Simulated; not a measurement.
BAsO$_{4}$: settings compared

The input file (plane waves):

```yaml
crystal:
  lattice:
    - [0.0, 4.49793, 0.0]
    - [4.49793, 0.0, 0.0]
    - [2.248965, 2.248965, -3.428436]
  atoms:
    - { symbol: As, position: [0.0, 0.0, 0.0] }
    - { symbol: B, position: [0.75, 0.25, 0.5] }
    - { symbol: O, position: [0.4, 0.3, 0.72] }
    - { symbol: O, position: [0.7, 0.12, 0.28] }
    - { symbol: O, position: [0.88, 0.98, 0.72] }
    - { symbol: O, position: [0.02, 0.6, 0.28] }
  symmetry: { tolerance: 0.0003 }
kpoints:
  mp_grid: { grid: [5, 5, 5], shift: [0, 0, 0] }
magnetization:
  spin_polarized: false
scf:
  occupations: { method: fermi_dirac }
hamiltonian:
  pseudopotentials: { kind: paw }
  xc: pbe
basis:
  ecutwfc: 420
output:
  forces: true
  stress: true
  eigenvalues: true
  write_density: true
  write_potential: true
  elf: true
  volumetric_format: npy
```

Launch command:

```bash
dft run input.yaml --threads 1 --pin off --max-ram 2560MiB --backend cpu --events-out ev --progress --plain --runs-dir out
```

Origin of the cell: a database entry, scaled a little.

The smearing width isn't typed, so it takes its default of 0.1 eV.

Output of this run (shortened):

```
Pseudopotentials: kind: paw
Pseudopotential: As, paw, valence charge 15, recommended cutoff 420 eV (normal), As.paw
Pseudopotential: B, paw, valence charge 3, recommended cutoff 420 eV (normal), B.paw
Pseudopotential: O, paw, valence charge 6, recommended cutoff 420 eV (normal), O.paw
Functional definition: PBE
  exchange = pbe_x(kappa = kappa, mu = beta*pi^2/3)
  correlation = pbe_c(beta = beta)
Crystal: 6 atoms, lattice volume = 69.362 Å³
Basis set: ecut = 420 eV, 1339 PW (Γ), exchange–correlation on 64×64×64 points (8 copies of the dense FFT grid, shifted against one another)
Bands: 27, of which v1, the nominal top of the filled ones, is band 21 counted from 1 (20 counted from 0)
Symmetry: 4 space group operations
Space group: I-4 (ITA 82), of the structure as read, at distance tolerance 1.2e-3 Å
[… 7 lines left out …]
Initial density: superposition of atomic densities (neutral atoms: chi_scale 0, normalization atom), corrected by the library's trained network
Functional: x = pbe(κ = 0.804, μ = 0.219515), c = pbe(β = 0.066725)
SCF iter   1: F=—  HF=-7281.700864 eV  Δρ=1.45e-3  dr2=3.71e-4
SCF iter   2: F=—  HF=-7281.702293 eV  Δρ=7.17e-4  dr2=9.27e-5  defer=1
SCF iter   3: F=—  HF=-7281.702722 eV  Δρ=2.17e-4  dr2=1.56e-5  defer=1
SCF iter   4: F=—  HF=-7281.702758 eV  Δρ=4.84e-5  dr2=7.53e-7  defer=1
SCF iter   5: F=—  HF=-7281.702759 eV  Δρ=2.17e-5  dr2=2.87e-7  defer=1
SCF iter   6: F=-7281.702759 eV  HF=-7281.702759 eV  Δρ=6.95e-6  dr2=1.88e-8
SCF 1 converged in 6 iterations: F = -7281.702759 eV  dr2 = 1.88e-8
SCF converged after 6 iterations
Free energy (F): -7281.702759 eV
Harris-Foulkes:  -7281.702759 eV  (|F-HF|=4.95e-9)
Internal energy: -7281.702759 eV  (E = F + TS)
E sigma→0 (E₀):  -7281.702759 eV
Fermi energy:    6.176914 eV
--- Per-component energies (eV) ---
  E_band       = -428.777692
  E_kinetic    = 855.886767
  E_local      = -4131.637753  (includes V_loc(G=0)·N_el)
  E_nonlocal   = -460.141645
  E_hartree    = 1862.397819
  E_xc         = -403.525841
  E_vxc        = -490.545898  (∫ρ·V_xc dr)
  E_paw        = -2555.123267  (= ΣΔE_a)
  E_vpaw       = 72.852433  (= ΣTr[D̂ρ^β])
  E_aug_tail   = 0.009992  (compensation charges beyond the density's cutoff)
  E_ewald      = -2449.568830
  E_smearing   = -0.000000  (= −TS)
  Σ components = -7281.702759   (vs F -7281.702759, Δ=0.00e0)
--- Forces (eV/Å), atoms counted from 1 ---
  atom   1  As     0.000000    -0.000000    -0.000000
  atom   2  B      0.000000    -0.000000     0.000000
  atom   3  O      0.120840     1.609180     0.459486
  atom   4  O      1.609180    -0.120840    -0.459486
  atom   5  O     -0.120840    -1.609180     0.459486
  atom   6  O     -1.609180     0.120840    -0.459486
  max |Σ_I F_I| component: 1.67e-16 eV/Å
--- Stress (GPa, compression-positive) ---
        4.268535       0.000020      -0.000000
       -0.000020       4.268535      -0.000000
       -0.000000      -0.000000       5.666920
  P = ⅓ Tr σ = 4.7347 GPa (47.347 kbar)
```

The same input was run again with these changes:

1. `crystal.symmetry` { tolerance: 0.0003 } → { detect: false }
2. `scf.algorithm` default → direct_min; `basis.xc_grid` default → 2; `scf.mixing.preconditioner` default → resta
3. `basis.ecutrho_ratio` default → 9
4. `hamiltonian.xc` misspelt as x; `scf.max_iter` default → 50

```csv
run,end,SCF iterations,P (GPa),max force component (eV/Å),moment (μB),ΔE(σ→0) (meV/atom)
base,converged,6,4.73,1.609,–,0
1,converged,6,4.73,1.609,–,0.00
2,converged,5,4.73,1.609,–,0.00
3,converged,6,4.73,1.609,–,0.00
4,input refused,0,–,–,–,–
```

Energies are compared only where functional, datasets, charge and starting cell are the same.

The base run ran for 3.5 s on 1 thread of Intel(R) Xeon(R) Platinum 8488C (Sapphire Rapids) (shared host), peak memory 0.42 GiB, from the program's own first density.
